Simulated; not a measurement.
## GaFe$_{3}$: what changed settings do

All trials start from this input:

```yaml
crystal:
  lattice:
    - [0.0, 2.891594, 2.891594]
    - [2.891594, 0.0, 2.891594]
    - [2.891594, 2.891594, 0.0]
  atoms:
    - { symbol: Ga, position: [0.0, 0.0, 0.0] }
    - { symbol: Fe, position: [0.5, 0.5, 0.5], spin: 4.0 }
    - { symbol: Fe, position: [0.75, 0.75, 0.75], spin: 4.0 }
    - { symbol: Fe, position: [0.25, 0.25, 0.25], spin: 4.0 }
basis:
  ecutwfc: 420
kpoints:
  mp_grid: { grid: [4, 4, 4] }
hamiltonian:
  xc: pbe
scf:
  occupations: { method: gaussian, width: 0.1 }
  lower_state_search: "off"
output:
  forces: true
  stress: true
  eigenvalues: true
  populations: true
magnetization:
  spin_polarized: true
```

Command:

```bash
dft run input.yaml --threads 1 --pin off --max-ram 1331MiB --backend cpu --events-out ev --progress --plain --runs-dir out
```

The run converges in 14 SCF iterations on 8 irreducible k-points: pressure -0.06 GPa, no gap, cell moment 6.72 μB.

Settings here are deliberately varied, not converged. Each trial's input is given as a difference from the reference's; energies are extrapolated to zero smearing where there is one, and pressure is positive in compression. Charged cells sit in a uniform background, and their pressures hang on that convention.

Trial 1:

```diff
+total_charge: 1
 basis:
-  ecutwfc: 420
+  ecutwfc: 350
```

What happens?

The run converges in 12 SCF iterations on 8 irreducible k-points: pressure 23.91 GPa (with the neutralising background of the charged cell), no gap, cell moment 7.72 μB. It warns that the cutoff lies under the recommended one, 420 eV for these potentials.

Trial 2:

```diff
 basis:
+  xc_grid: 2
```

How does this run end?

The run converges in 14 SCF iterations on 8 irreducible k-points: the reference's energy to 0.01 meV per atom, pressure -0.06 GPa, no gap, cell moment 6.72 μB.

Trial 3:

```diff
 crystal:
   atoms:
-    - { symbol: Fe, position: [0.5, 0.5, 0.5], spin: 4.0 }
-    - { symbol: Fe, position: [0.75, 0.75, 0.75], spin: 4.0 }
-    - { symbol: Fe, position: [0.25, 0.25, 0.25], spin: 4.0 }
+    - { symbol: Fe, position: [0.5, 0.5, 0.5] }
+    - { symbol: Fe, position: [0.75, 0.75, 0.75] }
+    - { symbol: Fe, position: [0.25, 0.25, 0.25] }
 basis:
+  xc_grid: 1
 kpoints:
-  mp_grid: { grid: [4, 4, 4] }
+  mp_grid: { grid: [1, 1, 1] }
 scf:
-  lower_state_search: "off"
+  convergence: { dr2_threshold: "1e-13 eV" }
 output:
-  populations: true
```

What happens?

The run converges in 30 SCF iterations on 1 irreducible k-point: energy 778 meV per atom above the reference, pressure -12.33 GPa, no gap, cell moment 5.00 μB. It warns that no starting moments were given; that the state wasn't tested for a lower one.

Trial 4:

```diff
 basis:
-  ecutwfc: 420
+  ecutrho_ratio: 4
 hamiltonian:
+  pseudopotentials: { kind: nc }
```

How does this run end?

The run converges in 15 SCF iterations on 8 irreducible k-points: at 1225 eV, the cutoff that these potentials take when none is typed, pressure -0.15 GPa, no gap, cell moment 6.72 μB.

Trial 5:

```diff
 basis:
-  ecutwfc: 420
+  ecutwfc: "15 Ry"
```

What happens?

The run converges in 14 SCF iterations on 8 irreducible k-points: energy 12.55 eV per atom above the reference, pressure 11.22 GPa (unreliable at so low a cutoff), no gap, cell moment 6.73 μB. It warns that the cutoff lies under the recommended one, 420 eV for these potentials.

Trial 6:

```diff
 kpoints:
-  mp_grid: { grid: [4, 4, 4] }
+  mp_grid: { kspacing: 0.44 }
 hamiltonian:
+  dispersion: d3bj
```

What does the program give?

The run converges in 15 SCF iterations on 10 irreducible k-points: pressure -7.56 GPa, no gap, cell moment 6.11 μB.

Trial 7:

```diff
 basis:
-  ecutwfc: 420
+  ecutwfc: 610
+  ecutrho_ratio: 12
 kpoints:
-  mp_grid: { grid: [4, 4, 4] }
+  mp_grid: { grid: [2, 2, 2] }
 scf:
-  occupations: { method: gaussian, width: 0.1 }
+  occupations: { method: tetrahedron_uncorrected }
```

How does this run end?

The run converges in 14 SCF iterations on 3 irreducible k-points: energy 146 meV per atom above the reference, pressure -0.86 GPa, no gap, cell moment 6.31 μB. It warns that the printed bands weren't solved further after the SCF.

Trial 8:

```diff
 crystal:
   lattice:
-    - [0.0, 2.891594, 2.891594]
-    - [2.891594, 0.0, 2.891594]
-    - [2.891594, 2.891594, 0.0]
+    - [0.0, 3.0727771427, 3.0727771427]
+    - [3.0727771427, 0.0, 3.0727771427]
+    - [3.0727771427, 3.0727771427, 0.0]
 kpoints:
-  mp_grid: { grid: [4, 4, 4] }
+  mp_grid: { kspacing: 0.5 }
 scf:
+  max_iter: 30
+  convergence: { dr2_threshold: "1e-6 eV" }
+  smearing: 0.1
```

What does the program give?

The program refuses the input:

```text
Error: YAML parse error: error: line 22 column 3: unknown field `smearing`, expected one of max_iter, algorithm, n_extra_bands, self_checks, convergence, lower_state_search, omitted_lower_state_checks, lower_solution_reach, mixing, occupations, eigensolver, initial_density, exx
```

Next try, without the unknown key:

```diff
 scf:
-  smearing: 0.1
```

The run converges in 12 SCF iterations on 8 irreducible k-points: energy 200 meV per atom above the reference, pressure -21.02 GPa, no gap, cell moment 7.01 μB. It warns that the SCF threshold is loose for the forces; that the SCF threshold is loose for the stress.

Trial 9:

```diff
 kpoints:
-  mp_grid: { grid: [4, 4, 4] }
+  mp_grid: { grid: [2, 2, 2], shift: [0.5, 0.5, 0.5] }
 scf:
-  occupations: { method: gaussian, width: 0.1 }
+  occupations: { method: fermi_dirac, width: 0.055 }
+  mixing: { beta: 0.62 }
+  initial_density: { chi_scale: 0, normalization: atom }
+  max_iter: 99
```

What happens?

The run converges in 14 SCF iterations on 2 irreducible k-points: energy 2.43 meV per atom below the reference, pressure -1.42 GPa, largest force 0.082 eV/Å, no gap, cell moment 6.47 μB. It warns that the mesh lowers the symmetry.

Trial 10:

```diff
 hamiltonian:
+  dispersion: d3bj
```

What happens?

The run converges in 14 SCF iterations on 8 irreducible k-points: pressure -5.14 GPa, no gap, cell moment 6.72 μB.

Wall time of the runs with 4 atoms in the input, where recorded: PBE single point (9 runs), 2.8 to 22 s each; PBE+D3(BJ) single point (2 runs), 5.7 to 8.5 s each. They ran on one thread (processor not recorded). The times give a sense of scale, and aren't a controlled comparison. The program was a development build.
